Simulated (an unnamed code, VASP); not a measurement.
# NiS (Millerite) in two plane-wave programs, part 2 of 2

Aim: how closely do two programs agree when they are given the same cell, functional and k mesh? The cell is taken from a series of runs on this material, whose earlier steps may have relaxed, scaled, displaced or heated it; both programs get it as it stands.

VASP 6.6.1 and the unnamed code.

So far: The starting structure; VASP: single point, LDA.

## 3. The unnamed code: single point, LDA

Level of this step: the unnamed code beside VASP: Kohn-Sham DFT, plane waves, LDA (unnamed code).

Unnamed-code runs on PAW files that the input asks for by source.

The same cell, functional (in two slightly different forms), mesh and smearing now go to the unnamed code, which takes its cutoff from its data sets.

input.yaml

```yaml
crystal:
  lattice:
    - [4.8095, 2.7767661197, 1.0499666667]
    - [-4.8095, 2.7767661197, 1.0499666667]
    - [0.0, -5.5535322393, 1.0499666667]
  atoms:
    - { symbol: Ni, position: [0.26362, 0.00019, 0.00019], spin: 1.0 }
    - { symbol: Ni, position: [0.00019, 0.00019, 0.26362], spin: -1.0 }
    - { symbol: Ni, position: [0.00019, 0.26362, 0.00019], spin: 1.0 }
    - { symbol: S, position: [0.3916, 0.7288, 0.7288] }
    - { symbol: S, position: [0.7288, 0.7288, 0.3916] }
    - { symbol: S, position: [0.7288, 0.3916, 0.7288] }
magnetization:
  spin_polarized: true
kpoints:
  mp_grid: { grid: [12, 12, 12] }
scf:
  occupations: { method: fermi_dirac, width: 0.08 }
  n_extra_bands: 8
hamiltonian:
  xc: lda
  pseudopotentials: { kind: paw, source: dft }
output:
  forces: true
  core_levels: { shells: { Ni: ["2p"], S: ["2p"] }, counted_from: fermi_level }
```

Command:

```bash
$ dft run input.yaml --threads 4 --pin off --max-ram 8192MiB --backend cpu --events-out ev --progress --plain --runs-dir out
```

Numbers of over 12 decimals in the logs are rounded to 6 here.

The program printed:

```text
Warning: the band count 44 (scf.n_extra_bands) hosts the net moment |M| = 1.0000 μB (N_el = 72) but caps the reachable moment at 2·n_bands − N_el = 16.0000 μB, below the 45 bands that the automatic rule leaves for it — a moment growing past the seed, or the majority channel's smearing tail, pins there with fewer empty majority states than that count leaves; raise or omit scf.n_extra_bands unless the cap is intended
scf.n_extra_bands = 8 over 36 filled bands (N_el = 72.0): the run solves 44 bands
Engine: dft, x86_64-unknown-linux-gnu
Pseudopotentials: kind: paw
Pseudopotential: Ni, paw, valence charge 18, recommended cutoff 920 eV (normal), Ni.paw
Pseudopotential: S, paw, valence charge 6, recommended cutoff 510 eV (normal), S.paw
Functional definition: SPW92
  exchange = slater_x
  correlation = pw_c
Crystal: 6 atoms, lattice volume = 84.133 Å³
Basis set: ecut = 920 eV, 5321 PW (Γ)
Bands: 44, of which v1, the nominal top of the filled ones, is band 36 counted from 1 (35 counted from 0)
Symmetry: 2 space group operations
Space group: Cm (ITA 8), of the structure as read, at distance tolerance 4.4e-5 Å
Magnetic group: BNS 8.32 (UNI 39), of the structure as read, at distance tolerance 4.4e-5 Å
k-points: 476 of 1728 (time reversal used)
Non-local potential: Ni, projectors of the file, l = 0: 3, l = 1: 3, l = 2: 3, l = 3: 2, l = 4: 1
Non-local potential: S, projectors of the file, l = 0: 2, l = 1: 2, l = 2: 2
PAW form: soft (Blöchl's): semilocal exchange-correlation on the pseudo side does not see the compensation charge
PAW frozen core: Ni, regenerated for the run's functional, and the local potential with it (the file was generated under x = pbe(κ = 0.804, μ = 0.219515), c = pbe(β = 0.066725))
PAW frozen core: S, regenerated for the run's functional, and the local potential with it (the file was generated under x = pbe(κ = 0.804, μ = 0.219515), c = pbe(β = 0.066725))
PAW one-centre angular grid: Ni, 590 points (default); XC on 64 Gauss nodes
PAW one-centre angular grid: S, 110 points (default); XC on 64 Gauss nodes
Initial density: superposition of atomic densities (chi_scale 0.1, normalization cell)
Starting moments: Σ|m| = 3 μB on 3 of 6 sites
Initial wavefunctions: pseudopotential atomic-orbital guess
Functional: x = slater, c = lda
SCF iter   1: F=—  HF=-19932.897225 eV  |F-HF|=—  |Δ(HF+E_count)|=         —  Δρ=9.01e-2 (↑6.56e-2 ↓9.01e-2)  dr2=1.20e1  dr2_m=2.43e0  M=0.232 μB ∫|m|=0.803 μB  β_m=0.30  ethr=3.10e-3  ⟨swp⟩=7.8  Hψ=180638  notcnv=0  defer=478
preconditioner: auto → Kerker (q_TF=auto, 2.658 Å⁻¹)  [metal: Δε(μ)=0.002 eV  Ē_g=8.700 eV  σ=0.080 eV  W_gap=0.01  n_scr=30 (ndim 8)  ℏωp=28.0 eV  f_vac=0.001  D(μ)=3.03/eV (n_scr^D=24)]
spin=Collinear: Kerker preconditioning applied to the charge; magnetization (m = ρ↑ − ρ↓) channel mixes plain (no charge-response kernel on spin).
SCF iter   2: F=—  HF=-19931.746464 eV  |F-HF|=—  |Δ(HF+E_count)|=    1.15e0  Δρ=5.20e-2 (↑5.20e-2 ↓4.20e-2)  dr2=1.41e0  dr2_m=1.01e0  M=0.255 μB ∫|m|=0.940 μB  β_m=0.30  ethr=3.10e-3  ⟨swp⟩=3.0  Hψ=93716  notcnv=0  defer=952
SCF iter   3: F=—  HF=-19931.512867 eV  |F-HF|=—  |Δ(HF+E_count)|=   2.34e-1  Δρ=3.64e-2 (↑3.30e-2 ↓3.64e-2)  dr2=1.13e0  dr2_m=7.32e-1  M=0.194 μB ∫|m|=0.737 μB  β_m=0.30  ethr=1.96e-3  ⟨swp⟩=2.0  Hψ=68022  notcnv=0  defer=952
SCF iter   4: F=—  HF=-19931.261830 eV  |F-HF|=—  |Δ(HF+E_count)|=   2.51e-1  Δρ=2.51e-2 (↑2.51e-2 ↓2.19e-2)  dr2=1.11e-1  dr2_m=3.96e-1  M=0.175 μB ∫|m|=0.697 μB  β_m=0.30  ethr=1.57e-3  ⟨swp⟩=3.0  Hψ=71282  notcnv=0  defer=952
SCF iter   5: F=—  HF=-19931.270072 eV  |F-HF|=—  |Δ(HF+E_count)|=   8.24e-3  Δρ=2.20e-2 (↑1.66e-2 ↓2.20e-2)  dr2=5.52e-2  dr2_m=2.82e-1  M=0.136 μB ∫|m|=0.581 μB  β_m=0.30  ethr=1.54e-4  ⟨swp⟩=2.2  Hψ=66945  notcnv=0  defer=952
SCF iter   6: F=—  HF=-19931.286976 eV  |F-HF|=—  |Δ(HF+E_count)|=   1.69e-2  Δρ=1.88e-2 (↑1.88e-2 ↓1.36e-2)  dr2=4.84e-2  dr2_m=1.97e-1  M=0.120 μB ∫|m|=0.488 μB  β_m=0.30  ethr=7.67e-5  ⟨swp⟩=1.6  Hψ=49185  notcnv=0  defer=952
SCF iter   7: F=—  HF=-19931.297042 eV  |F-HF|=—  |Δ(HF+E_count)|=   1.01e-2  Δρ=1.33e-2 (↑1.30e-2 ↓1.33e-2)  dr2=3.03e-3  dr2_m=1.32e-1  M=0.096 μB ∫|m|=0.421 μB  β_m=0.30  ethr=6.72e-5  ⟨swp⟩=1.1  Hψ=41257  notcnv=0  defer=952
SCF iter   8: F=—  HF=-19931.306085 eV  |F-HF|=—  |Δ(HF+E_count)|=   9.04e-3  Δρ=1.11e-2 (↑1.07e-2 ↓1.11e-2)  dr2=5.80e-4  dr2_m=9.19e-2  M=0.079 μB ∫|m|=0.357 μB  β_m=0.30  ethr=4.21e-6  ⟨swp⟩=2.6  Hψ=63224  notcnv=0  defer=952
Mixer restart at iter 8: flushing history
spin-set hold released at iteration 8 (site moments contracting): the magnetisation degrees of freedom join the quasi-Newton model from the next iteration; the mixer history was flushed
SCF iter   9: F=—  HF=-19931.312907 eV  |F-HF|=—  |Δ(HF+E_count)|=   6.82e-3  Δρ=9.41e-3 (↑9.41e-3 ↓8.85e-3)  dr2=7.80e-4  dr2_m=6.42e-2  M=0.066 μB ∫|m|=0.304 μB  β_m=0.45  ethr=8.06e-7  ⟨swp⟩=2.1  Hψ=64269  notcnv=0  defer=952
SCF iter  10: F=—  HF=-19931.346229 eV  |F-HF|=—  |Δ(HF+E_count)|=   3.33e-2  Δρ=1.26e-2 (↑6.70e-3 ↓1.26e-2)  dr2=3.14e-1  dr2_m=8.40e-3  M=0.020 μB ∫|m|=0.125 μB  β_m=0.21  ethr=8.06e-7  ⟨swp⟩=3.5  Hψ=97804  notcnv=0  defer=952  recentre
SCF iter  11: F=—  HF=-19931.325682 eV  |F-HF|=—  |Δ(HF+E_count)|=   2.05e-2  Δρ=4.41e-3 (↑4.41e-3 ↓4.16e-3)  dr2=1.15e-4  dr2_m=1.41e-2  M=0.030 μB ∫|m|=0.154 μB  β_m=0.46  ethr=8.06e-7  ⟨swp⟩=3.2  Hψ=97780  notcnv=0  defer=952
SCF iter  12: F=—  HF=-19931.329769 eV  |F-HF|=—  |Δ(HF+E_count)|=   4.09e-3  Δρ=6.02e-4 (↑6.02e-4 ↓4.81e-4)  dr2=2.21e-4  dr2_m=1.45e-4  M=-0.002 μB ∫|m|=0.016 μB  β_m=0.54  ethr=1.59e-7  ⟨swp⟩=3.1  Hψ=95243  notcnv=0  defer=952
SCF iter  13: F=—  HF=-19931.329854 eV  |F-HF|=—  |Δ(HF+E_count)|=   8.53e-5  Δρ=5.63e-4 (↑4.16e-4 ↓5.63e-4)  dr2=4.49e-4  dr2_m=6.05e-5  M=-0.002 μB ∫|m|=0.010 μB  β_m=0.55  ethr=1.59e-7  ⟨swp⟩=2.0  Hψ=77096  notcnv=0  defer=952
SCF iter  14: F=—  HF=-19931.329839 eV  |F-HF|=—  |Δ(HF+E_count)|=   1.58e-5  Δρ=1.25e-4 (↑1.25e-4 ↓4.56e-5)  dr2=1.15e-5  dr2_m=4.24e-6  M=-0.001 μB ∫|m|=0.002 μB  β_m=0.77  ethr=1.59e-7  ⟨swp⟩=2.1  Hψ=71982  notcnv=0  defer=952
SCF iter  15: F=—  HF=-19931.329967 eV  |F-HF|=—  |Δ(HF+E_count)|=   1.28e-4  Δρ=5.94e-5 (↑5.94e-5 ↓1.73e-5)  dr2=1.97e-6  dr2_m=9.96e-7  M=-0.001 μB ∫|m|=0.001 μB  β_m=0.89  ethr=1.60e-8  ⟨swp⟩=1.1  Hψ=42236  notcnv=0  defer=952
SCF iter  16: F=—  HF=-19931.329967 eV  |F-HF|=—  |Δ(HF+E_count)|=   5.35e-8  Δρ=1.44e-5 (↑4.75e-6 ↓1.44e-5)  dr2=1.11e-7  dr2_m=4.81e-8  M=-0.000 μB ∫|m|=0.000 μB  β_m=0.94  ethr=2.73e-9  ⟨swp⟩=2.3  Hψ=59429  notcnv=0  defer=952
iter 17 did not close the SCF: its close was put off for a magnetic moment that had not settled (scf_convergence_deferred on its scf_iter line)
SCF iter  17: F=-19931.329967 eV  HF=-19931.329967 eV  |F-HF|=6.66e-9  |Δ(HF+E_count)|=   4.60e-9  Δρ=2.86e-6 (↑1.14e-6 ↓2.86e-6)  dr2=6.81e-9  dr2_m=1.59e-9  M=-0.000 μB ∫|m|=0.000 μB  β_m=0.96  ethr=1.39e-10  ⟨swp⟩=13.0  Hψ=174910  notcnv=0
SCF iter  18: F=-19931.329967 eV  HF=-19931.329967 eV  |F-HF|=4.25e-9  |Δ(HF+E_count)|=  6.62e-10  Δρ=1.14e-6 (↑1.14e-6 ↓1.09e-6)  dr2=3.86e-9  dr2_m=1.55e-11  M=-0.000 μB ∫|m|=0.000 μB  ethr=9.46e-12  ⟨swp⟩=1.8  Hψ=117424  notcnv=0
SCF 1 converged in 18 iterations: F = -19931.329967 eV  dr2 = 3.86e-9
  greatest PAW one-centre occupation: 0.989 electrons in one spin orbital (limit 2), on the Ni atom at site 1 (counted from 0), in its partial waves of l = 0
WARN: the starting moments were not kept: the SCF closed with an absolute magnetisation of 2.6e-6 μB, where they sum to 3 μB in size (3 sites). That is at most 0.1 of that sum. Measured as dr2_m measures the in/out step, that magnetisation stands 3.1e-12 eV from none, at or under the dr2_threshold of 1.0e-7 eV: it is no larger than a step whose dr2_m would equal this threshold. The system may hold no moment; this SCF [...]
── core hole 1/4: 2p of Ni 0 ──
── 2p of Ni 0: 855.179 eV over the cell without the hole, in 18 iterations ──
── core hole 2/4: 2p of Ni 1 ──
── 2p of Ni 1: 855.179 eV over the cell without the hole, in 13 iterations ──
── core hole 3/4: 2p of S 3 ──
── 2p of S 3: 161.887 eV over the cell without the hole, in 19 iterations ──
── core hole 4/4: 2p of S 4 ──
── 2p of S 4: 161.887 eV over the cell without the hole, in 15 iterations ──
SCF converged after 18 iterations
Magnetization: -0.0000 μB (36.0000 up, 36.0000 down)
Absolute magnetization: 0.0000 μB (∫|ρ↑−ρ↓|, with the PAW one-centre terms)
Spin contamination: 0.0000 ħ² per cell (⟨S²⟩ above its minimum at these occupations)
Per-site moments (μB) at R_I (Å): [(-6.777744989637216e-7, 0.932362), (3.944062649514263e-8, 0.932362), (-6.777744988706341e-7, 0.932362), (1.7388748296336584e-8, 0.932362), (-1.2282225954349845e-7, 0.932362), (1.7388748375460986e-8, 0.932362)]
Free energy (F): -19931.329967 eV
Harris-Foulkes:  -19931.329967 eV  (|F-HF|=4.25e-9)
Internal energy: -19931.263090 eV  (E = F + TS)
E sigma→0 (E₀):  -19931.296529 eV
Entropy (-TS):   -0.066877 eV (-11.146 meV/atom)
Fermi energy:    12.168566 eV
--- Per-component energies (eV) ---
  E_band       = -1098.602138
  E_kinetic    = 2415.608909
  E_local      = -15314.722984  (includes V_loc(G=0)·N_el)
  E_nonlocal   = 1828.871322
  E_hartree    = 5564.269921
  E_xc         = -711.086846
  E_vxc        = -884.713523  (∫ρ·V_xc dr)
  E_paw        = -5713.445564  (= ΣΔE_a)
  E_vpaw       = -272.183284  (= ΣTr[D̂ρ^β])
  E_aug_tail   = 0.000165  (compensation charges beyond the density's cutoff)
  E_ewald      = -8002.520106
  E_core_change = 1.762093  (= ΣΔE_core)
  E_smearing   = -0.066877  (= −TS)
  E_closure    = -0.000000  (closes the sum)
  Σ components = -19931.329967   (vs F -19931.329967, Δ=0.00e0)
--- Forces (eV/Å), atoms counted from 1 ---
  atom   1  Ni    -0.11226568    -0.06481621    -0.07084332
  atom   2  Ni     0.00000000     0.12963150    -0.07083087
  atom   3  Ni     0.11226568    -0.06481621    -0.07084332
  atom   4  S      0.21233686     0.12260052     0.07083847
  atom   5  S     -0.00000000    -0.24521055     0.07083760
  atom   6  S     -0.21233686     0.12260052     0.07083847
  max |Σ_I F_I| component: 1.04e-5 eV/Å
--- Band table (eV; the first three rows and the last of 952) ---
  k-point 0 ↑: bands = [... 32 lower, 10.6521, 11.2720, 12.0242, 12.9318, 12.9318, 13.0694, 13.0694, 15.9317, ... 4 higher]
  k-point 1 ↑: bands = [... 32 lower, 10.6678, 11.3136, 11.7775, 12.4539, 12.4844, 13.2364, 13.2531, 16.4050, ... 4 higher]
  k-point 2 ↑: bands = [... 32 lower, 10.7180, 11.3819, 11.4375, 11.8755, 11.8802, 13.2560, 13.3300, 17.3019, ... 4 higher]
  k-point 475 ↓: bands = [... 32 lower, 10.7303, 10.8371, 11.4934, 11.4934, 12.4824, 12.4824, 13.6309, 15.6555, ... 4 higher]
--- Core levels from the Fermi level (as output.core_levels.counted_from types it; a hole's nearest image at 3.1 Å) ---
  atom         alike  shell      binding/eV   shift/eV difference/eV images/eV   SCF
  Ni 0             2     2p         855.179     +0.000       855.179         –    18
  Ni 1             1     2p         855.179     +0.000       855.179         –    13
  S 3              2     2p         161.887     +0.000       161.887         –    19
  S 4              1     2p         161.887     +0.000       161.887         –    15
  the dataset of Ni with a 2p hole: scattering error 0.001 eV; free atom: scalar-relativistic, large and small components
  the two lines of Ni's 2p: 2p1/2 +11.402 eV and 2p3/2 -5.701 eV off its levels, 1 : 2 in strength
  the dataset of S with a 2p hole: scattering error 0.001 eV (0.001 eV in the local channel); free atom: scalar-relativistic, large components (the file's core density is near none of the free atoms compared)
  the two lines of S's 2p: 2p1/2 +0.804 eV and 2p3/2 -0.402 eV off its levels, 1 : 2 in strength
  Ni 0 2p: seeded_moment_not_kept
  Ni 1 2p: seeded_moment_not_kept
  S 3 2p: seeded_moment_not_kept
  S 4 2p: seeded_moment_not_kept
```

Run time: 1.9 h. Hardware: 4 threads of Intel Xeon at 2.50GHz (Skylake/Cascade Lake), shared host; peak memory 7.7 GiB.

## 4. Side by side

Known differences besides the potentials themselves: the data sets hold 72 valence electrons in the unnamed code (on PAW files that the input asks for by source) and 48 in VASP; the cutoff is 920 eV in the unnamed code and 520 eV in VASP; VASP's log shows a relativistic correction to its local exchange, the unnamed code's none. Total energies have different zeros and are not compared.

Forces (eV/Å; atoms numbered as in POSCAR):

```tsv
atom	unnamed code x, y, z	VASP x, y, z
Ni1	-0.112, -0.065, -0.071	-0.110, -0.064, -0.071
Ni2	0.000, 0.130, -0.071	0.000, 0.127, -0.071
Ni3	0.112, -0.065, -0.071	0.110, -0.064, -0.071
S4	0.212, 0.123, 0.071	0.220, 0.127, 0.071
S5	0.000, -0.245, 0.071	0.000, -0.254, 0.071
S6	-0.212, 0.123, 0.071	-0.220, 0.127, 0.071
```

The forces differ by 3.6 meV/Å r.m.s., which is 2.9 % of the r.m.s. force of 0.123 eV/Å (both taken over all components).

## 5. Outcome

```json
{
 "r.m.s. force difference (single point, LDA)": "3.6 meV/Å"
}
```

**Reading.** The r.m.s. force difference is 3.6 meV/Å (single point, LDA), within the 12 meV/Å picked in this series as the mark of a large difference. The data sets hold unlike numbers of valence electrons (72 in the unnamed code and 48 in VASP), so part of the differences may come from the potentials. How closely two codes agree says nothing of how well the functional describes the real material.

[Lines on the potential files, build, host, timing and source positions are cut from VASP's logs without a mark.]

[Logs are printed without paths, hosts, clocks, repeated set-up lines and the standing remarks that a program may print on its own settings, such as how far it seeks lower states.]

[Hosts, paths, dates, database ids (printed as entryN), source tags and the programs' standing remarks are cut or masked in the printed files.]

[VASP runs that did not converge can be left out without a line of their own.]
